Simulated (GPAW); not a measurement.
# CuCl2 (P4/mmm) in GPAW: notebook

One crystal, CuCl2, is run at these levels: PBEsol; tasks: relaxation of cell and atoms.

All numbers are computed with GPAW 26.7.0; they aren't measurements. Logs are shortened: lines on timing, memory, paths and dates and some standing lists are left out, and cuts for length are marked. The log counts tension as positive stress, the text compression.

### Step 1. The crystal as given

It takes space group P4/mmm (No. 123, tetragonal). The conventional cell has a = 4.521 Å, b = 4.521 Å, c = 4.318 Å, α = 90.00°, β = 90.00°, γ = 90.00°. Cu (site symmetry 4/mmm) has 4 Cl at 2.26 Å as nearest neighbours. Cl (site symmetry mmm) is surrounded by 2 Cu at 2.26 Å.

Measurements of this composition are mostly on another form, of space group No. 12.

### Step 2. Relaxation of cell and atoms, PBEsol, target pressure 20 GPa, at which the enthalpy is minimised

Contents of run.py:

```python
from ase import Atoms
from ase.filters import FrechetCellFilter
from ase.io import write
from ase.optimize import BFGS
from ase.units import GPa
from gpaw import GPAW, PW, setup_paths

setup_paths.insert(0, '.')

atoms = Atoms(['Cu', 'Cl', 'Cl'],
              cell=[[4.520648, 0.0, 0.0],
                    [0.0, 4.520648, 0.0],
                    [0.0, 0.0, 4.317712]],
              scaled_positions=[[0.0, 0.0, 0.0],
                                [0.0, 0.5, 0.0],
                                [0.5, 0.0, 0.0]],
              pbc=True)

calc = GPAW(mode=PW(600),
            xc='PBEsol',
            kpts={'size': (5, 5, 5), 'gamma': True},
            occupations={'name': 'fermi-dirac', 'width': 0.05},
            nbands=25,
            convergence={'density': 1e-05, 'forces': 0.0001},
            maxiter=150,
            txt='gpaw.txt')
atoms.calc = calc
opt = BFGS(FrechetCellFilter(atoms, scalar_pressure=20 * GPa), trajectory='relax.traj', logfile='-')
done = opt.run(fmax=0.02, steps=60)
calc.write('gs.gpw')
write('result.traj', atoms)
print('Converged:', done)
print('Cell:', atoms.cell.cellpar().round(4))
print('Volume:', round(atoms.get_volume(), 4))
print(atoms.get_scaled_positions().round(5))
```

Potentials or basis: PAW data sets generated in the run's folder for this functional, pw.

Command:

```bash
$ gpaw-setup -f PBEsol Cl Cu
$ OMP_NUM_THREADS=1 python run.py
```

gpaw.txt:

```text
__  _  _
 | _ |_)|_||  |
 |__||  | ||/\| - 26.7.0

Input parameters:
  mode=PW(ecut=600.0),
  convergence={'density': 1e-05, 'forces': 0.0001},
  kpts=MonkhorstPack(size=(5, 5, 5), gamma=True),
  maxiter=150,
  nbands=25,
  occupations=Occupations(name='fermi-dirac', width=0.05),
  xc=XC(name='PBEsol')

Diagonalizing LCAO Hamiltonian
Converting LCAO to pw mode
    .----------.
   /|          |
  / |          |
 *  |          |
 |  |          |
 |  .----------.
 | Cl         /
 |/          /
 Cu----Cl---*

Atoms  # Å, Bohr magnetons
|   | symbol |        x |        y |        z |    initial magnetic moments |
|---|--------|----------|----------|----------|-----------------------------|
| 0 |     Cu | 0.000000 | 0.000000 | 0.000000 | ( 0.0000,  0.0000,  0.0000) |
| 1 |     Cl | 0.000000 | 2.260324 | 0.000000 | ( 0.0000,  0.0000,  0.0000) |
| 2 |     Cl | 2.260324 | 0.000000 | 0.000000 | ( 0.0000,  0.0000,  0.0000) |

Unit cell  # Å
| periodic |        x |        y |        z |  lengths |    angles |
|----------|----------|----------|----------|----------|-----------|
|      yes | 4.520648 | 0.000000 | 0.000000 | 4.520648 | 90.000000 |
|      yes | 0.000000 | 4.520648 | 0.000000 | 4.520648 | 90.000000 |
|      yes | 0.000000 | 0.000000 | 4.317712 | 4.317712 | 90.000000 |

Number of symmetries: 16
Symmetry operations  # r_c * U_cc + t_c -> r_c
|    | kind |            matrix            |
|----|------|------------------------------|
|  0 |  E   |  1, 0, 0,  0, 1, 0,  0, 0, 1 |
|  1 |  σ   |  1, 0, 0,  0, 1, 0,  0, 0,-1 |
|  2 |  σ   |  1, 0, 0,  0,-1, 0,  0, 0, 1 |
|  3 |  C2  |  1, 0, 0,  0,-1, 0,  0, 0,-1 |
|  4 |  σ   |  0, 1, 0,  1, 0, 0,  0, 0, 1 |
|  5 |  C2  |  0, 1, 0,  1, 0, 0,  0, 0,-1 |
|  6 |  C4  |  0, 1, 0, -1, 0, 0,  0, 0, 1 |
|  7 |  S4  |  0, 1, 0, -1, 0, 0,  0, 0,-1 |
|  8 |  C4  |  0,-1, 0,  1, 0, 0,  0, 0, 1 |
[... 201 lines left out ...]
No gap
No difference between direct/indirect transitions

Stress tensor  # eV/Ang^3
|        x |        y |        z |
|----------|----------|----------|
| 0.012587 | 0.000000 | 0.000000 |
| 0.000000 | 0.012587 | 0.000000 |
| 0.000000 | 0.000000 | 0.000216 |

Forces  # eV/Ang
|       x |       y |       z |
|---------|---------|---------|
| 0.00000 | 0.00000 | 0.00000 |  # Cu   0
| 0.00000 | 0.00000 | 0.00000 |  # Cl   1
| 0.00000 | 0.00000 | 0.00000 |  # Cl   2

Interpolating wave functions to new cell
    .----------.
   /|          |
  / |          |
 *  |          |
 |  |          |
 |  .----------.
 | Cl         /
 |/          /
 Cu----Cl---*

Atoms  # Å, Bohr magnetons
|   | symbol |        x |        y |        z |    initial magnetic moments |
|---|--------|----------|----------|----------|-----------------------------|
| 0 |     Cu | 0.000000 | 0.000000 | 0.000000 | ( 0.0000,  0.0000,  0.0000) |
| 1 |     Cl | 0.000000 | 2.217236 | 0.000000 | ( 0.0000,  0.0000,  0.0000) |
| 2 |     Cl | 2.217236 | 0.000000 | 0.000000 | ( 0.0000,  0.0000,  0.0000) |

Unit cell  # Å
| periodic |        x |        y |        z |  lengths |    angles |
|----------|----------|----------|----------|----------|-----------|
|      yes | 4.434473 | 0.000000 | 0.000000 | 4.434473 | 90.000000 |
|      yes | 0.000000 | 4.434473 | 0.000000 | 4.434473 | 90.000000 |
|      yes | 0.000000 | 0.000000 | 4.242750 | 4.242750 | 90.000000 |

Number of symmetries: 16
Symmetry operations  # r_c * U_cc + t_c -> r_c
|    | kind |            matrix            |
|----|------|------------------------------|
|  0 |  E   |  1, 0, 0,  0, 1, 0,  0, 0, 1 |
|  1 |  σ   |  1, 0, 0,  0, 1, 0,  0, 0,-1 |
|  2 |  σ   |  1, 0, 0,  0,-1, 0,  0, 0, 1 |
|  3 |  C2  |  1, 0, 0,  0,-1, 0,  0, 0,-1 |
|  4 |  σ   |  0, 1, 0,  1, 0, 0,  0, 0, 1 |
|  5 |  C2  |  0, 1, 0,  1, 0, 0,  0, 0,-1 |
|  6 |  C4  |  0, 1, 0, -1, 0, 0,  0, 0, 1 |
|  7 |  S4  |  0, 1, 0, -1, 0, 0,  0, 0,-1 |
|  8 |  C4  |  0,-1, 0,  1, 0, 0,  0, 0, 1 |
[... 199 lines left out ...]
No gap
No difference between direct/indirect transitions

Stress tensor  # eV/Ang^3
|         x |         y |        z |
|-----------|-----------|----------|
| -0.008022 |  0.000000 | 0.000000 |
|  0.000000 | -0.008022 | 0.000000 |
|  0.000000 |  0.000000 | 0.000178 |

Forces  # eV/Ang
|       x |       y |       z |
|---------|---------|---------|
| 0.00000 | 0.00000 | 0.00000 |  # Cu   0
| 0.00000 | 0.00000 | 0.00000 |  # Cl   1
| 0.00000 | 0.00000 | 0.00000 |  # Cl   2

Interpolating wave functions to new cell
[... 4 lines left out ...]
Atoms  # Å, Bohr magnetons
|   | symbol |        x |         y |         z |    initial magnetic moments |
|---|--------|----------|-----------|-----------|-----------------------------|
| 0 |     Cu | 0.000000 |  0.000000 |  0.000000 | ( 0.0000,  0.0000,  0.0000) |
| 1 |     Cl | 0.000000 |  2.082701 | -0.000000 | ( 0.0000,  0.0000,  0.0000) |
| 2 |     Cl | 2.082701 | -0.000000 |  0.000000 | ( 0.0000,  0.0000,  0.0000) |

Unit cell  # Å
| periodic |        x |         y |        z |  lengths |    angles |
|----------|----------|-----------|----------|----------|-----------|
|      yes | 4.165401 | -0.000000 | 0.000000 | 4.165401 | 90.000000 |
|      yes | 0.000000 |  4.165401 | 0.000000 | 4.165401 | 90.000000 |
|      yes | 0.000000 | -0.000000 | 3.969122 | 3.969122 | 90.000000 |

Number of symmetries: 16
Symmetry operations  # r_c * U_cc + t_c -> r_c
|    | kind |            matrix            |
|----|------|------------------------------|
|  0 |  E   |  1, 0, 0,  0, 1, 0,  0, 0, 1 |
|  1 |  σ   |  1, 0, 0,  0, 1, 0,  0, 0,-1 |
|  2 |  σ   |  1, 0, 0,  0,-1, 0,  0, 0, 1 |
|  3 |  C2  |  1, 0, 0,  0,-1, 0,  0, 0,-1 |
|  4 |  σ   |  0, 1, 0,  1, 0, 0,  0, 0, 1 |
|  5 |  C2  |  0, 1, 0,  1, 0, 0,  0, 0,-1 |
|  6 |  C4  |  0, 1, 0, -1, 0, 0,  0, 0, 1 |
|  7 |  S4  |  0, 1, 0, -1, 0, 0,  0, 0,-1 |
|  8 |  C4  |  0,-1, 0,  1, 0, 0,  0, 0, 1 |
[... 202 lines left out ...]
Stress tensor  # eV/Ang^3
|         x |         y |         z |
|-----------|-----------|-----------|
| -0.128239 |  0.000000 |  0.000000 |
|  0.000000 | -0.128239 |  0.000000 |
|  0.000000 |  0.000000 | -0.000973 |

Forces  # eV/Ang
|        x |        y |       z |
|----------|----------|---------|
|  0.00000 |  0.00000 | 0.00000 |  # Cu   0
| -0.00000 |  0.00000 | 0.00000 |  # Cl   1
|  0.00000 | -0.00000 | 0.00000 |  # Cl   2

Interpolating wave functions to new cell
[... 4 lines left out ...]
Atoms  # Å, Bohr magnetons
|   | symbol |        x |         y |         z |    initial magnetic moments |
|---|--------|----------|-----------|-----------|-----------------------------|
| 0 |     Cu | 0.000000 |  0.000000 |  0.000000 | ( 0.0000,  0.0000,  0.0000) |
| 1 |     Cl | 0.000000 |  2.035535 | -0.000000 | ( 0.0000,  0.0000,  0.0000) |
| 2 |     Cl | 2.035535 | -0.000000 |  0.000000 | ( 0.0000,  0.0000,  0.0000) |

Unit cell  # Å
| periodic |        x |         y |         z |  lengths |    angles |
|----------|----------|-----------|-----------|----------|-----------|
|      yes | 4.071071 |  0.000000 |  0.000000 | 4.071071 | 90.000000 |
|      yes | 0.000000 |  4.071071 | -0.000000 | 4.071071 | 90.000000 |
|      yes | 0.000000 | -0.000000 |  3.801420 | 3.801420 | 90.000000 |

Number of symmetries: 16
Symmetry operations  # r_c * U_cc + t_c -> r_c
|    | kind |            matrix            |
|----|------|------------------------------|
|  0 |  E   |  1, 0, 0,  0, 1, 0,  0, 0, 1 |
|  1 |  σ   |  1, 0, 0,  0, 1, 0,  0, 0,-1 |
|  2 |  σ   |  1, 0, 0,  0,-1, 0,  0, 0, 1 |
|  3 |  C2  |  1, 0, 0,  0,-1, 0,  0, 0,-1 |
|  4 |  σ   |  0, 1, 0,  1, 0, 0,  0, 0, 1 |
|  5 |  C2  |  0, 1, 0,  1, 0, 0,  0, 0,-1 |
|  6 |  C4  |  0, 1, 0, -1, 0, 0,  0, 0, 1 |
|  7 |  S4  |  0, 1, 0, -1, 0, 0,  0, 0,-1 |
|  8 |  C4  |  0,-1, 0,  1, 0, 0,  0, 0, 1 |
[... 202 lines left out ...]
Stress tensor  # eV/Ang^3
|         x |         y |         z |
|-----------|-----------|-----------|
| -0.204969 |  0.000000 |  0.000000 |
|  0.000000 | -0.204969 |  0.000000 |
|  0.000000 |  0.000000 | -0.003471 |

Forces  # eV/Ang
|        x |        y |       z |
|----------|----------|---------|
| -0.00000 | -0.00000 | 0.00000 |  # Cu   0
| -0.00000 |  0.00000 | 0.00000 |  # Cl   1
|  0.00000 | -0.00000 | 0.00000 |  # Cl   2

Interpolating wave functions to new cell

         Cl
       Cu   Cl

Atoms  # Å, Bohr magnetons
|   | symbol |        x |        y |        z |    initial magnetic moments |
|---|--------|----------|----------|----------|-----------------------------|
| 0 |     Cu | 0.000000 | 0.000000 | 0.000000 | ( 0.0000,  0.0000,  0.0000) |
| 1 |     Cl | 0.000000 | 2.023216 | 0.000000 | ( 0.0000,  0.0000,  0.0000) |
| 2 |     Cl | 2.023216 | 0.000000 | 0.000000 | ( 0.0000,  0.0000,  0.0000) |

Unit cell  # Å
| periodic |        x |        y |         z |  lengths |    angles |
|----------|----------|----------|-----------|----------|-----------|
|      yes | 4.046433 | 0.000000 | -0.000000 | 4.046433 | 90.000000 |
|      yes | 0.000000 | 4.046433 |  0.000000 | 4.046433 | 90.000000 |
|      yes | 0.000000 | 0.000000 |  3.631860 | 3.631860 | 90.000000 |

Number of symmetries: 16
Symmetry operations  # r_c * U_cc + t_c -> r_c
|    | kind |            matrix            |
|----|------|------------------------------|
|  0 |  E   |  1, 0, 0,  0, 1, 0,  0, 0, 1 |
|  1 |  σ   |  1, 0, 0,  0, 1, 0,  0, 0,-1 |
|  2 |  σ   |  1, 0, 0,  0,-1, 0,  0, 0, 1 |
|  3 |  C2  |  1, 0, 0,  0,-1, 0,  0, 0,-1 |
|  4 |  σ   |  0, 1, 0,  1, 0, 0,  0, 0, 1 |
|  5 |  C2  |  0, 1, 0,  1, 0, 0,  0, 0,-1 |
|  6 |  C4  |  0, 1, 0, -1, 0, 0,  0, 0, 1 |
|  7 |  S4  |  0, 1, 0, -1, 0, 0,  0, 0,-1 |
|  8 |  C4  |  0,-1, 0,  1, 0, 0,  0, 0, 1 |
[... 449 lines left out ...]
Stress tensor  # eV/Ang^3
|         x |         y |         z |
|-----------|-----------|-----------|
| -0.257148 |  0.000000 |  0.000000 |
|  0.000000 | -0.257148 | -0.000000 |
|  0.000000 | -0.000000 | -0.024529 |

Forces  # eV/Ang
|       x |       y |       z |
|---------|---------|---------|
| 0.00000 | 0.00000 | 0.00000 |  # Cu   0
| 0.00000 | 0.00000 | 0.00000 |  # Cl   1
| 0.00000 | 0.00000 | 0.00000 |  # Cl   2

Interpolating wave functions to new cell
[... 233 lines left out ...]
Stress tensor  # eV/Ang^3
|         x |         y |         z |
|-----------|-----------|-----------|
| -0.256416 |  0.000000 |  0.000000 |
|  0.000000 | -0.256416 | -0.000000 |
|  0.000000 | -0.000000 | -0.055758 |

Forces  # eV/Ang
|       x |       y |       z |
|---------|---------|---------|
| 0.00000 | 0.00000 | 0.00000 |  # Cu   0
| 0.00000 | 0.00000 | 0.00000 |  # Cl   1
| 0.00000 | 0.00000 | 0.00000 |  # Cl   2

Interpolating wave functions to new cell
[... 482 lines left out ...]
Stress tensor  # eV/Ang^3
|         x |         y |         z |
|-----------|-----------|-----------|
| -0.224035 |  0.000000 |  0.000000 |
|  0.000000 | -0.224035 | -0.000000 |
|  0.000000 | -0.000000 | -0.089118 |

Forces  # eV/Ang
|       x |       y |       z |
|---------|---------|---------|
| 0.00000 | 0.00000 | 0.00000 |  # Cu   0
| 0.00000 | 0.00000 | 0.00000 |  # Cl   1
| 0.00000 | 0.00000 | 0.00000 |  # Cl   2

Interpolating wave functions to new cell
[... 1463 lines left out ...]
Stress tensor  # eV/Ang^3
|         x |         y |         z |
|-----------|-----------|-----------|
| -0.124812 |  0.000000 | -0.000000 |
|  0.000000 | -0.124812 | -0.000000 |
| -0.000000 | -0.000000 | -0.124712 |

Forces  # eV/Ang
|        x |        y |       z |
|----------|----------|---------|
|  0.00000 |  0.00000 | 0.00000 |  # Cu   0
| -0.00000 | -0.00000 | 0.00000 |  # Cl   1
|  0.00000 |  0.00000 | 0.00000 |  # Cl   2

# Writing to gs.gpw (mode='')
```

It took 3.2 min on 1 thread of Arm Neoverse V2, shared host; peak memory 0.28 GiB.

Results:

```
Free energy                                            : -8.0592 eV
Relaxed volume                                         : 16.12 Å³/atom
Relaxed cell                                           : a = 4.404 Å, b = 4.404 Å, c = 2.493 Å, α = 90.00°, β = 90.00°, γ = 90.00°
Space group after relaxing (to 0.05 Å)                 : P4/mmm (No. 123)
Energy change on relaxing (the enthalpy is what falls) : +281.2 meV/atom
Ionic steps                                            : 15
Pressure after relaxing                                : 20.0 GPa
Band gap on the k mesh                                 : none (metal or under the smearing width)
```

The path:
```tsv
step	energy change (eV)	largest force (eV/Å)	pressure (GPa)	volume (Å³)
1	0.0000	0.0000	-1.36	88.24
2	-0.0077	0.0000	0.85	83.43
3	0.5556	0.0000	13.75	68.87
4	1.0628	0.0000	22.08	63.00
5	1.2470	0.0000	25.81	59.47
6	1.3347	0.0000	28.78	55.54
7	1.3547	0.0000	30.37	52.43
8	1.3168	0.0000	30.13	50.18
9	1.1957	0.0000	28.69	48.44
10	1.1730	0.0000	28.37	46.90
11	1.1468	0.0000	26.64	46.33
12	0.8502	0.0000	20.39	48.40
13	0.8328	0.0000	19.79	48.46
14	0.8493	0.0000	20.07	48.32
15	0.8437	0.0000	19.99	48.36
```

Final structure:
```yaml
crystal:
  lattice:
    - [4.40435, 0.00000, 0.00000]
    - [0.00000, 4.40435, 0.00000]
    - [0.00000, 0.00000, 2.49321]
  atoms:
    - { symbol: Cu, position: [0.00000, 0.00000, 0.00000] }
    - { symbol: Cl, position: [0.00000, 0.50000, 0.00000] }
    - { symbol: Cl, position: [0.50000, 0.00000, 0.00000] }
```

Caveat: with this Cu data set, volumes or pressures lay over 1.5 % or 2 GPa off other programs in two to four cells of ten; the real-space grid changes only in steps as the cell moves; the volume moved by over 15 % at a fixed basis, so the end points are rough; this functional lacks dispersion, which binds the layers, so the pressure and a relaxed spacing across them are unreliable; an odd number of electrons without spin polarisation forces a metal; a magnetic or distorted state may lie lower; the run has no spin polarisation; semilocal functionals often make such compounds metallic where correlation or magnetic order opens a gap, which also shifts bond lengths.

### Step 3. Relaxation of cell and atoms, PBEsol, target pressure 30 GPa, at which the enthalpy is minimised

run.py: that of step 2 with these lines changed.

```diff
@@ -27,3 +27,3 @@
 atoms.calc = calc
-opt = BFGS(FrechetCellFilter(atoms, scalar_pressure=20 * GPa), trajectory='relax.traj', logfile='-')
+opt = BFGS(FrechetCellFilter(atoms, scalar_pressure=30 * GPa), trajectory='relax.traj', logfile='-')
 done = opt.run(fmax=0.02, steps=60)
```

Potentials or basis: PAW data sets generated in the run's folder for this functional, pw.

Command:

```bash
$ gpaw-setup -f PBEsol Cl Cu
$ OMP_NUM_THREADS=1 python run.py
```

Run time: 3 min. Hardware: 1 thread of Arm Neoverse V2, shared host; peak memory 0.28 GiB.

It converged, with:

| Item | Value |
| --- | --- |
| Free energy | -7.6121 eV |
| Relaxed volume | 15.17 Å³/atom |
| Relaxed cell | a = 4.322 Å, b = 4.322 Å, c = 2.436 Å, α = 90.00°, β = 90.00°, γ = 90.00° |
| Space group after relaxing (to 0.05 Å) | P4/mmm (No. 123) |
| Energy change on relaxing (the enthalpy is what falls) | +430.1 meV/atom |
| Ionic steps | 14 |
| Pressure after relaxing | 30.0 GPa |
| Band gap on the k mesh | none (metal or under the smearing width) |

The path:
```tsv
step	energy change (eV)	largest force (eV/Å)	pressure (GPa)	volume (Å³)
1	0.0000	0.0000	-1.36	88.24
2	0.0128	0.0000	2.07	81.27
3	0.6726	0.0000	15.70	67.43
4	1.7640	0.0000	32.66	58.31
5	1.9547	0.0000	36.80	55.29
6	1.9906	0.0000	39.67	51.90
7	1.9619	0.0000	41.02	49.19
8	1.8671	0.0000	40.47	47.21
9	1.7728	0.0000	40.18	45.43
10	1.6729	0.0000	38.68	44.26
11	1.5845	0.0000	35.62	44.16
12	1.2673	0.0000	29.67	45.69
13	1.2829	0.0000	29.87	45.54
14	1.2904	0.0000	30.01	45.50
```

Final structure:
```
Cu Cl
1.0
     4.32161    0.00000    0.00000
     0.00000    4.32161    0.00000
     0.00000    0.00000    2.43614
Cu Cl
1 2
Direct
  0.00000 0.00000 0.00000
  0.00000 0.50000 0.00000
  0.50000 0.00000 0.00000
```

Levels at points of the mesh, in eV from the Fermi level:
| k point | band 11 | band 12 | band 13 | band 14 | band 15 | band 16 |
| --- | --- | --- | --- | --- | --- | --- |
| (0.00, 0.00, 0.00) | -3.05 | -0.68 | 0.59 | 1.26 | 4.39 | 6.82 |

Caveat: with this Cu data set, volumes or pressures lay over 1.5 % or 2 GPa off other programs in two to four cells of ten; the real-space grid changes only in steps as the cell moves; the volume moved by over 15 % at a fixed basis, so the end points are rough; this functional lacks dispersion, which binds the layers, so the pressure and a relaxed spacing across them are unreliable; an odd number of electrons without spin polarisation forces a metal; a magnetic or distorted state may lie lower; the run has no spin polarisation; semilocal functionals often make such compounds metallic where correlation or magnetic order opens a gap, which also shifts bond lengths. With open d or f shells a metallic result of PBEsol can be an artefact of self-interaction; +U or a hybrid may open a gap.
